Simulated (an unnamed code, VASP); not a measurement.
One calculation of CdO (Monteponite), two programs

File INCAR:

```
SYSTEM = CdO
ALGO = Fast
EDIFF = 1E-6
EDIFFG = -0.02
ENCUT = 600
GGA = PE
IBRION = 2
ISIF = 3
ISMEAR = -1
LASPH = .TRUE.
LCHARG = .FALSE.
LREAL = .FALSE.
LWAVE = .FALSE.
NELM = 100
NSW = 40
PREC = Accurate
SIGMA = 0.05
```

Contents of KPOINTS:

```
k-points
0
G
  10 10 10
  0 0 0
```

POSCAR

```
CdO
1.0
    0.0000000000      2.3495000000      2.3495000000
    2.3495000000      0.0000000000      2.3495000000
    2.3495000000      2.3495000000      0.0000000000
Cd O
1 1
Direct
    0.0000000000      0.0000000000      0.0000000000
    0.5000000000      0.5000000000      0.5000000000
```

The input input.yaml:

```yaml
crystal:
  lattice:
    - [0.0, 2.3495, 2.3495]
    - [2.3495, 0.0, 2.3495]
    - [2.3495, 2.3495, 0.0]
  atoms:
    - { symbol: Cd, position: [0.0, 0.0, 0.0] }
    - { symbol: O, position: [0.5, 0.5, 0.5] }
hamiltonian:
  xc: pbe
  pseudopotentials: { kind: paw }
kpoints:
  mp_grid: { grid: [10, 10, 10] }
scf:
  occupations: { method: fermi_dirac, width: 0.05 }
output:
  forces: true
  stress: true
relax:
  f_tol: 0.01
  max_steps: 40
  cell: { stress_tol: 0.05 }
```

Alike in both runs: task relaxation of cell and atoms; functional PBE; k mesh 10 × 10 × 10; occupations fermi-dirac, width 0.05 eV; no spin polarisation.

|  | VASP | unnamed code |
| --- | --- | --- |
| version | VASP 6.6.1 | unnamed code |
| potentials or method | VASP PAW PBE potentials, release 64 (Cd, O) | unnamed-code PAW |
| plane-wave cutoff (eV) | 600 | 420 |
| valence electrons in the cell | 18 | 26 |

```csv
,VASP,unnamed code,unnamed code less VASP
relaxed volume (Å³/atom),13.66,13.55,-0.113
relaxed cell length with the largest relative difference (Å),3.381,3.371,-0.0093
energy change over the relaxation (meV/atom),-15,-10,+4.6
```

The two sets of potentials don't hold the same shells in valence.

Caveats: the plane-wave basis is chosen anew once the cell has moved, so the energies of steps on either side of that aren't comparable (unnamed code); the pressure holds a Pulay correction of +0.5 GPa for the finite cutoff (unnamed code). PBE usually gives volumes a little too large and moduli too small. Zero-point motion and thermal expansion aren't in these numbers.

Run times:

- unnamed code: 4.5 s of wall time on 2 threads of an Arm Neoverse V1, started by `dft run input.yaml --threads 2 --pin off --max-ram 5632MiB --backend cpu --events-out ev --progress --plain --runs-dir out`.

Each time is that of a single run on a host shared with other jobs, which can slow it. The unnamed code's time covers its whole relaxation, of 7 steps. The unnamed code was a development build.
